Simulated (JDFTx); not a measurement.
# HfS2 (P-3m1) in JDFTx: notebook, part 2 of 2

JDFTx 1.7.0 (patched build). The steps go on from the part before.

### 3 Band structure, PBEsol

bands.in

```
include HfS2.lattice
coords-type Lattice
include HfS2.ionpos

ion-species pseudo/Hf.upf
ion-species pseudo/S.upf
elec-cutoff 29 232
elec-ex-corr gga-PBEsol
elec-smearing Fermi 0.0018374661
elec-n-bands 18
electronic-minimize nIterations 30 energyDiffThreshold 1e-06
davidson-band-ratio 1.3
forces-output-coords Cartesian
include path.kpoints
symmetries none
fix-electron-density run.$VAR

dump-name bands.$VAR
dump End Ecomponents EigStats BandEigs Kpoints Forces
```

HfS2.lattice

```
lattice \
    6.8779684858    -3.4389842429     0.0000000000 \
    0.0000000000     5.9564954351     0.0000000000 \
    0.0000000000     0.0000000000    11.4433545989
```

HfS2.ionpos

```
ion Hf     0.0000000000     0.0000000000     0.0000000000 1
ion S      0.3333333333     0.6666666667     0.2360479500 1
ion S      0.6666666667     0.3333333333     0.7639520500 1
```

path.kpoints

```
kpoint +0.0000000000 +0.0000000000 +0.0000000000 0.020000000000
kpoint +0.0833333333 +0.0000000000 +0.0000000000 0.020000000000
kpoint +0.1666666667 +0.0000000000 +0.0000000000 0.020000000000
kpoint +0.2500000000 +0.0000000000 +0.0000000000 0.020000000000
kpoint +0.3333333333 +0.0000000000 +0.0000000000 0.020000000000
kpoint +0.4166666667 +0.0000000000 +0.0000000000 0.020000000000
kpoint +0.5000000000 +0.0000000000 +0.0000000000 0.020000000000
kpoint +0.4444444444 +0.1111111111 +0.0000000000 0.020000000000
kpoint +0.3888888889 +0.2222222222 +0.0000000000 0.020000000000
kpoint +0.3333333333 +0.3333333333 +0.0000000000 0.020000000000
kpoint +0.2916666667 +0.2916666667 +0.0000000000 0.020000000000
kpoint +0.2500000000 +0.2500000000 +0.0000000000 0.020000000000
kpoint +0.2083333333 +0.2083333333 +0.0000000000 0.020000000000
kpoint +0.1666666667 +0.1666666667 +0.0000000000 0.020000000000
kpoint +0.1250000000 +0.1250000000 +0.0000000000 0.020000000000
kpoint +0.0833333333 +0.0833333333 +0.0000000000 0.020000000000
kpoint +0.0416666667 +0.0416666667 +0.0000000000 0.020000000000
kpoint +0.0000000000 +0.0000000000 +0.0000000000 0.020000000000
kpoint +0.0000000000 +0.0000000000 +0.1666666667 0.020000000000
kpoint +0.0000000000 +0.0000000000 +0.3333333333 0.020000000000
kpoint +0.0000000000 +0.0000000000 +0.5000000000 0.020000000000
kpoint +0.0714285714 +0.0000000000 +0.5000000000 0.020000000000
kpoint +0.1428571429 +0.0000000000 +0.5000000000 0.020000000000
kpoint +0.2142857143 +0.0000000000 +0.5000000000 0.020000000000
kpoint +0.2857142857 +0.0000000000 +0.5000000000 0.020000000000
kpoint +0.3571428571 +0.0000000000 +0.5000000000 0.020000000000
kpoint +0.4285714286 +0.0000000000 +0.5000000000 0.020000000000
kpoint +0.5000000000 +0.0000000000 +0.5000000000 0.020000000000
kpoint +0.4583333333 +0.0833333333 +0.5000000000 0.020000000000
kpoint +0.4166666667 +0.1666666667 +0.5000000000 0.020000000000
kpoint +0.3750000000 +0.2500000000 +0.5000000000 0.020000000000
kpoint +0.3333333333 +0.3333333333 +0.5000000000 0.020000000000
kpoint +0.2962962963 +0.2962962963 +0.5000000000 0.020000000000
kpoint +0.2592592593 +0.2592592593 +0.5000000000 0.020000000000
kpoint +0.2222222222 +0.2222222222 +0.5000000000 0.020000000000
kpoint +0.1851851852 +0.1851851852 +0.5000000000 0.020000000000
kpoint +0.1481481481 +0.1481481481 +0.5000000000 0.020000000000
kpoint +0.1111111111 +0.1111111111 +0.5000000000 0.020000000000
kpoint +0.0740740741 +0.0740740741 +0.5000000000 0.020000000000
kpoint +0.0370370370 +0.0370370370 +0.5000000000 0.020000000000
kpoint +0.0000000000 +0.0000000000 +0.5000000000 0.020000000000
kpoint +0.5000000000 +0.0000000000 +0.5000000000 0.020000000000
kpoint +0.5000000000 +0.0000000000 +0.3333333333 0.020000000000
kpoint +0.5000000000 +0.0000000000 +0.1666666667 0.020000000000
kpoint +0.5000000000 +0.0000000000 +0.0000000000 0.020000000000
kpoint +0.3333333333 +0.3333333333 +0.0000000000 0.020000000000
kpoint +0.3333333333 +0.3333333333 +0.1250000000 0.020000000000
kpoint +0.3333333333 +0.3333333333 +0.2500000000 0.020000000000
kpoint +0.3333333333 +0.3333333333 +0.3750000000 0.020000000000
kpoint +0.3333333333 +0.3333333333 +0.5000000000 0.020000000000
```

Potentials or basis: PseudoDojo-SR-PBEsol-0.4.1-standard with smoothed tails.

On the command line:

```bash
> jdftx -c 1 -i bands.in -o bands.out
```

Standard output:

```text
*************** JDFTx 1.7.0 (patched build) ***************

Input parsed successfully to the following command list (including defaults):
[... the input with its defaults ...]

---------- Initializing the Grid ----------
R =
[      6.87797     -3.43898            0  ]
[            0       5.9565            0  ]
[            0            0      11.4434  ]
unit cell volume = 468.818
G =
[   0.913523   0.527423         -0  ]
[          0    1.05485          0  ]
[          0         -0   0.549068  ]
Minimum fftbox size, Smin = [  48  48  80  ]
Chosen fftbox size, S = [  48  48  80  ]

---------- Initializing tighter grid for wavefunction operations ----------
R =
[      6.87797     -3.43898            0  ]
[            0       5.9565            0  ]
[            0            0      11.4434  ]
unit cell volume = 468.818
G =
[   0.913523   0.527423         -0  ]
[          0    1.05485          0  ]
[          0         -0   0.549068  ]
Minimum fftbox size, Smin = [  36  36  56  ]
Chosen fftbox size, S = [  36  36  56  ]

[... 32 lines left out ...]
Calculating initial fillings.
nElectrons:  24.000000   nBands: 18   nStates: 50

----- Setting up reduced wavefunction bases (one per k-point) -----
average nbasis = 3500.200 , ideal nbasis = 3496.998

---------- Setting up ewald sum ----------
Optimum gaussian width for ewald sums = 2.580623 bohr.
Real space sum over 1521 unit cells with max indices [  6  6  4  ]
Reciprocal space sum over 2873 terms with max indices [  6  6  8  ]

---------- Allocating electronic variables ----------
Reading n from file 'run.n' ... done
Initializing wave functions:  linear combination of atomic orbitals

----------- Band structure minimization -------------
Minimization will be done independently for each quantum number.

---- Minimization of quantum number:     0  [ +0.0000000 +0.0000000 +0.0000000 ]  0.040000000 ----
BandDavidson: Iter:   0  Eband: -0.058519722292731
BandDavidson: Iter:   1  Eband: -0.065618372990763  dEband: -7.098651e-03
BandDavidson: Iter:   2  Eband: -0.066660799725148  dEband: -1.042427e-03
BandDavidson: Iter:   3  Eband: -0.066890758334163  dEband: -2.299586e-04
[... 863 lines of inner loops ...]
BandDavidson: Iter:  17  Eband: -0.064136517383833  dEband: -1.133592e-06
BandDavidson: Iter:  18  Eband: -0.064137272954998  dEband: -7.555712e-07
BandDavidson: Converged (dEband<1.000000e-06)
	FillingsUpdate:  mu: +0.265242067  nElectrons: 24.000000

Dumping 'bands.eigStats' ...
	eMin: -2.032825 at state 19 ( [ +0.000000 +0.000000 +0.333333 ] spin 0 )
	HOMO: +0.243714 at state 15 ( [ +0.083333 +0.083333 +0.000000 ] spin 0 )
	mu  : +0.265242
	LUMO: +0.285080 at state 41 ( [ +0.500000 +0.000000 +0.500000 ] spin 0 )
	eMax: +0.544974 at state 31 ( [ +0.333333 +0.333333 +0.500000 ] spin 0 )
	HOMO-LUMO gap: +0.041365
	Optical gap  : +0.070668 at state 2 ( [ +0.166667 +0.000000 +0.000000 ] spin 0 )
Done!
[note: mu, HOMO and LUMO in a band run belong to the points of the path alone and aren't those of the crystal]
```

What came out:

* Band gap along the path: 1.13 eV, indirect (least direct gap 1.92 eV)

Levels at the corners of the path, in eV from the valence-band top:
| point | band 8 | band 9 | band 10 | band 11 | band 12 | band 13 | band 14 | band 15 | band 16 |
| --- | --- | --- | --- | --- | --- | --- | --- | --- | --- |
| Γ | -2.76 | -2.76 | -0.06 | -0.02 | -0.02 | 1.98 | 1.98 | 2.65 | 5.35 |
| M | -2.87 | -2.44 | -2.41 | -1.76 | -1.23 | 1.27 | 4.02 | 4.03 | 6.29 |
| K | -3.48 | -3.48 | -2.04 | -2.04 | -1.63 | 2.56 | 3.71 | 3.71 | 5.68 |
| Γ | -2.76 | -2.76 | -0.06 | -0.02 | -0.02 | 1.98 | 1.98 | 2.65 | 5.35 |
| A | -2.73 | -2.73 | -1.63 | -0.11 | -0.11 | 1.95 | 1.95 | 2.90 | 5.89 |
| L | -3.34 | -2.55 | -2.29 | -1.06 | -0.90 | 1.13 | 4.02 | 4.07 | 5.72 |
| H | -3.63 | -3.63 | -2.04 | -1.76 | -1.76 | 2.74 | 3.41 | 3.41 | 6.19 |
| A | -2.73 | -2.73 | -1.63 | -0.11 | -0.11 | 1.95 | 1.95 | 2.90 | 5.89 |
| L | -3.34 | -2.55 | -2.29 | -1.06 | -0.90 | 1.13 | 4.02 | 4.07 | 5.72 |
| M | -2.87 | -2.44 | -2.41 | -1.76 | -1.23 | 1.27 | 4.02 | 4.03 | 6.29 |
| K | -3.48 | -3.48 | -2.04 | -2.04 | -1.63 | 2.56 | 3.71 | 3.71 | 5.68 |
| H | -3.63 | -3.63 | -2.04 | -1.76 | -1.76 | 2.74 | 3.41 | 3.41 | 6.19 |

Caveat: spin-orbit coupling is left out, which moves the levels of the heavy elements.

### 4 How close it comes

Step 2. Against the measured gap of HfS2, 1.96 eV (indirect; quoted in “Stress-Tuned Optical Transitions in Layered 1T-MX2 (M= Hf, Zr, Sn; X= S, Se) Crystals”, 2022, arxiv:2210.12074), the calculated 1.06 eV is off by -0.90 eV. Spin-orbit coupling on Hf is left out. The value is that of LDA, without temperature or zero-point motion. Semilocal functionals fall short of measured gaps as a rule. The cell is a database's relaxed one, not the measured one, which moves gaps too.

Step 3. Against the measured gap of HfS2, 1.96 eV (indirect; quoted in “Stress-Tuned Optical Transitions in Layered 1T-MX2 (M= Hf, Zr, Sn; X= S, Se) Crystals”, 2022, arxiv:2210.12074), the calculated 1.13 eV is off by -0.83 eV. Spin-orbit coupling on Hf is left out. The value is that of PBEsol, without temperature or zero-point motion. Semilocal functionals fall short of measured gaps as a rule. The cell is a database's relaxed one, not the measured one, which moves gaps too.
